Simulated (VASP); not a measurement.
Crystal: HfS2.

```
Hf S
1.0
     3.63966    0.00000    0.00000
    -1.81983    3.15204    0.00000
     0.00000    0.00000    6.05556
Hf S
1 2
Direct
  0.00000 0.00000 0.00000
  0.33333 0.66667 0.23605
  0.66667 0.33333 0.76395
```

The cell is a database's computed one.

Base run:

| Quantity | Value |
| --- | --- |
| Program | VASP 6.6.1 |
| Functional | TPSS |
| Potentials or basis | VASP PAW PBE potentials, release 64 (Hf_pv, S) |
| Cutoff | 520 eV |
| k mesh | 8 × 8 × 5 |
| Occupations | fermi-dirac, width 0.05 eV |
| Spin | no spin polarisation |

Its results: band gap on the k mesh 1.28 eV, indirect (least direct gap 2.00 eV); pressure 1.0 GPa; largest force 0.147 eV/Å.

Problem. The run is repeated on the same cell with these changes: functional from TPSS to PBE; occupations from fermi-dirac, width 0.05 eV to gaussian, width 0.012 eV. What comes out?

Solution. Band gap on the k mesh 1.22 eV, indirect (least direct gap 1.93 eV); pressure 1.3 GPa; largest force 0.149 eV/Å.

Caveats: spin-orbit coupling is left out, which moves the levels of the heavy elements; this functional lacks dispersion, which binds the layers, so the pressure and a relaxed spacing across them are unreliable; the PAW data sets were made with another functional, which shifts forces and pressure a little (some runs); an odd mesh through Γ misses points on the zone boundary, where band edges often lie (some runs).

Wall-clock times with 3 atoms in the input: PBE single point, 39 s; TPSS band structure, 6.6 min. They ran on one MPI rank of Intel Xeon Platinum 8488C (Sapphire Rapids). Launch command: `mpirun -np 1 vasp_std > vasp.out`. The times give a sense of scale, and aren't a controlled comparison. The hosts were shared with other jobs, which can slow a run.
